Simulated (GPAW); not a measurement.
Runs of GPAW 26.7.0 on TaS2. Symmetry: P-3m1, No. 164, trigonal system. Conventional cell: a = 3.350 Å, b = 3.350 Å, c = 5.860 Å, α = 90.00°, β = 90.00°, γ = 120.00°. Ta (site symmetry -3m) is surrounded by 6 S at 2.43 Å. S (site symmetry 3m) is surrounded by 3 Ta at 2.43 Å. 

```tsv
task	level	potentials or basis	spin	cell	k mesh	band path	band points	spin axis theta (degrees)	spin axis phi (degrees)	optimizer	gap on the mesh (eV)	pressure (GPa)	relaxed volume (Å³/atom)	largest force (eV/Å)
band structure	mBEEF	GPAW PAW data sets (gpaw-data 1.2.1), pw	SOC, no magnetisation	as given	7 × 7 × 4	GMKGALHA,LM,KH	60	90	45	-	-	(b)	-	0.60
relaxation of cell and atoms	LDA	the program's PAW data sets (release 1.2.1) made for this functional, pw	off	relaxed	7 × 7 × 4	-	-	-	-	LBFGS	none	0.1	17.76	0.01
relaxation of cell and atoms	BP86+D3	PAW data sets generated in the run's folder for this functional, pw	off	relaxed to 2 GPa	7 × 7 × 4	-	-	-	-	BFGS	none	2.0	-	-
relaxation of cell and atoms	revPBE+D3(BJ)	the program's PAW data sets (release 1.2.1) made for this functional, pw	off	relaxed	7 × 7 × 4	-	-	-	-	FIRE	none	0.0	17.66	0.01
band structure	SOGGA	PAW data sets generated in the run's folder for this functional, pw	SOC, no magnetisation	as given	7 × 7 × 4	GMKGALHA,LM,KH	80	90	0	-	-	4.4	-	(c)
relaxation of cell and atoms	BLYP+D3	PAW data sets generated in the run's folder for this functional, pw	off	relaxed	7 × 7 × 4	-	-	-	-	BFGS	none	0.2	(a)	0.02
relaxation of cell and atoms	PBEsol+D3(BJ)	PAW data sets generated in the run's folder for this functional, pw	off	relaxed	7 × 7 × 4	-	-	-	-	LBFGS	none	0.0	17.24	0.01
```

Alike in all rows: cutoff (eV) 600; smearing fermi-dirac 0.05 eV.

Problem. Estimate the missing entries.

Solution. (a) 19.89; (b) 6.6; (c) 1.00.

Caveats: the real-space grid changes only in steps as the cell moves (some runs); spin-orbit coupling was added after a scalar SCF, so levels and gaps hold it while energy, forces, pressure and moments don't (some runs); this program's spin-orbit splittings come out too wide for heavy elements (some runs); the PAW data sets were made with another functional, which shifts forces and pressure a little (some runs).

A k mesh can miss the band edges, and rows without SOC leave out spin-orbit coupling on Ta.

A gap of «none» marks a metal or a gap under the smearing width.

Runs at the PBE level aren't shown here.

Wall time of the runs with 3 atoms in the input: SOGGA band structure, 60 s; BLYP+D3 cell relaxation, 1.8 min; PBEsol+D3(BJ) cell relaxation, 1.9 min; BP86+D3 cell relaxation, 2 min; LDA cell relaxation, 2.2 min; mBEEF band structure, 2.3 min; revPBE+D3(BJ) cell relaxation, 4.1 min. They ran on one thread of Intel Xeon 6975P-C (Granite Rapids) or Intel Xeon Platinum 8259CL (Skylake/Cascade Lake). This isn't a like-for-like benchmark. The hosts were shared, so the times are rough.
